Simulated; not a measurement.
ZrO2 (started from an entry of an open crystallographic database), relaxed with r2SCAN, was run in a plane-wave code under altered settings. All numbers are computed, without spin polarisation but where a row says otherwise.

```yaml
crystal:
  lattice:
    - [0.00000, 2.54471, 2.54471]
    - [2.54471, 0.00000, 2.54471]
    - [2.54471, 2.54471, 0.00000]
  atoms:
    - { symbol: Zr, position: [0.00000, 0.00000, 0.00000] }
    - { symbol: O, position: [0.25000, 0.25000, 0.25000] }
    - { symbol: O, position: [0.75000, 0.75000, 0.75000] }
```

The base run's other keys:
```yaml
kpoints:
  mp_grid: { grid: [6, 6, 6] }
hamiltonian:
  xc: pbe
scf:
  occupations: { method: fixed }
  n_extra_bands: 4
```

It takes 6 iterations with 645 plane waves at 420 eV and 16 k points, and leaves a mean stress of +3.80 GPa. The gap over this mesh is 3.361 eV. It ran on 4 threads of Arm Neoverse V2, with other jobs on the host.

Outcomes, with energy and stress as changes against the base:
```
                               setting            outcome  ΔF (meV/atom)  Δ mean stress (GPa)  gap on the mesh (eV)  iterations  wall time
scf.occupations: methfessel_paxton 0.2          converged            0.0                 0.00                 3.361           5     0.23 s
                  scf.n_extra_bands: 0          converged            0.0                 0.00                 3.361           6     0.23 s
                basis.ecutrho_ratio: 8          converged            0.0                 0.00                 3.361           6     0.27 s
                   scf.mixing.ndim: 30          converged            0.0                 0.00                 3.361           6     0.23 s
                      basis.xc_grid: 1          converged            0.0                 0.00                 3.361           6     0.23 s
                    basis.ecutwfc: 900          converged           -4.4                -0.02                 3.361           6     0.43 s
 scf.convergence.dr2_threshold: 0.0001  converged, warned            0.0                  0.0                 3.361           6     0.24 s
                 scf.n_extra_bands: 24          converged            0.0                 0.00                 3.361           6     0.29 s
                    scf.mixing.ndim: 2          converged            0.0                 0.00                 3.361           7     0.25 s
       scf.mixing.preconditioner: none          converged            0.0                 0.00                 3.361           6     0.23 s
                   hamiltonian.xc: lda          converged              –               -13.20                 3.248           6     0.26 s
           scf.eigensolver.kind: dense          converged            0.0                 0.00                 3.361           6      5.5 s
                hamiltonian.xc: pbesol          converged              –                -7.49                 3.289           6     0.28 s
                  scf.mixing.beta: 1.9            refused              –                    –                     –           –     0.01 s
```
A dash marks a value that wasn't obtained or can't be compared. Stress is positive in compression. The base took 0.29 s.

- basis.ecutwfc: 900. 1989 plane waves in place of 645. The free energy moves by -4.4 meV an atom, the mean stress by -0.02 GPa and the gap on the mesh by +0.001 eV (to 3.361). The base cutoff was converged to that degree.
- scf.convergence.dr2_threshold: 0.0001. It converges in 6 iterations, as the base does. Even so loose a threshold leaves the results unchanged here, which can't be counted on. Warned: force scf threshold loose, stress scf threshold loose.
- hamiltonian.xc: lda. The mean stress moves by -13.20 GPa and the gap on the mesh by -0.113 eV (to 3.248). It's another functional on the same cell, so totals aren't comparable.
- hamiltonian.xc: pbesol. The mean stress moves by -7.49 GPa and the gap on the mesh by -0.072 eV (to 3.289). It's another functional on the same cell, so totals aren't comparable.
- scf.mixing.beta: 1.9. The input is refused before any iteration. Error: invalid value for `scf.mixing.beta`: must be finite and in (0, 1]; got 1.9

Within 1 meV an atom, 0.1 GPa and 0.005 eV of the base stay: scf.occupations: methfessel_paxton 0.2; scf.n_extra_bands: 0; basis.ecutrho_ratio: 8; scf.mixing.ndim: 30; basis.xc_grid: 1; scf.convergence.dr2_threshold: 0.0001; scf.n_extra_bands: 24; scf.mixing.ndim: 2; scf.mixing.preconditioner: none; scf.eigensolver.kind: dense.
